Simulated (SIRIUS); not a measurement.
Wanted: the native input for a SIRIUS 7.10.0 run.

```
Task                                        : eos task
Functional                                  : BPBE
Potentials or basis                         : PseudoDojo 0.4.1 PBE standard (scalar relativistic)
Cutoff                                      : 983 eV
Density cutoff                              : 3932 eV
k mesh                                      : 3 × 3 × 3
Occupations                                 : fermi-dirac, width 0.05 eV
Spin                                        : no spin polarisation
Libxc names                                 : ["XC_GGA_X_B88", "XC_GGA_C_PBE"]
Energy tol                                  : 1e-08 Ha
Density tol                                 : 1e-06
Mixer                                       : anderson
Mixing beta                                 : 0.7
Max scf                                     : 100
Radial cutoff for the potentials' integrals : 6.5 bohr
```

Sn:

```
CELL_PARAMETERS angstrom
0.00000 3.23334 3.23334
3.23334 0.00000 3.23334
3.23334 3.23334 0.00000
ATOMIC_POSITIONS crystal
Sn 0.75000 0.75000 0.75000
Sn 0.50000 0.50000 0.50000
```

This isn't the form of Sn at room conditions, which is tetragonal (white tin).

The input as run:

sirius.json

```json
{
  "control": {
    "processing_unit": "cpu",
    "verbosity": 1,
    "num_bands_to_print": 22,
    "print_forces": false,
    "print_stress": true
  },
  "parameters": {
    "electronic_structure_method": "pseudopotential",
    "xc_functionals": ["XC_GGA_X_B88", "XC_GGA_C_PBE"],
    "gk_cutoff": 8.5,
    "pw_cutoff": 17.0,
    "ngridk": [3, 3, 3],
    "shiftk": [0, 0, 0],
    "smearing": "fermi_dirac",
    "smearing_width": 0.0018374661,
    "num_bands": 22,
    "num_mag_dims": 0,
    "num_dft_iter": 100,
    "energy_tol": 1e-08,
    "density_tol": 1e-06
  },
  "iterative_solver": {
    "type": "davidson",
    "min_tolerance": 1e-09,
    "tolerance_scale": [0.1, 0.25]
  },
  "mixer": {
    "type": "anderson",
    "beta": 0.7,
    "max_history": 8
  },
  "settings": {
    "tol_ne": 1e-10,
    "pseudo_grid_cutoff": 6.5
  },
  "unit_cell": {
    "lattice_vectors": [
      [0.0, 6.110132359031, 6.110132359031],
      [6.110132359031, 0.0, 6.110132359031],
      [6.110132359031, 6.110132359031, 0.0]
    ],
    "atom_coordinate_units": "lattice",
    "atom_types": ["Sn"],
    "atom_files": {
      "Sn": "Sn.json"
    },
    "atoms": {
      "Sn": [
        [0.75, 0.75, 0.75],
        [0.5, 0.5, 0.5]
      ]
    }
  }
}
```

Potentials or basis: PseudoDojo 0.4.1 PBE standard (scalar relativistic).

The run is started by

```console
$ upf_to_json Sn.upf
$ OMP_NUM_THREADS=1 sirius.scf --input=sirius.json --output=out.json --task=3 --volume_scale0=0.94 --volume_scale1=1.06 --num_eos_points=7
```

It gave:

```yaml
Equilibrium_volume: "39.11 Å³/atom (rough: see the caveat)"
Bulk_modulus: 27 GPa (rough)
```

Caveat: the k mesh is coarse (spacing up to 0.56 Å⁻¹), so the values aren't converged; the minimum lies near or beyond the end of the volumes run; the potentials were made for another functional, which shifts forces and pressure.

It took 63 s on 1 thread of Arm Neoverse V2, with other jobs on the host, peak memory 0.29 GiB.
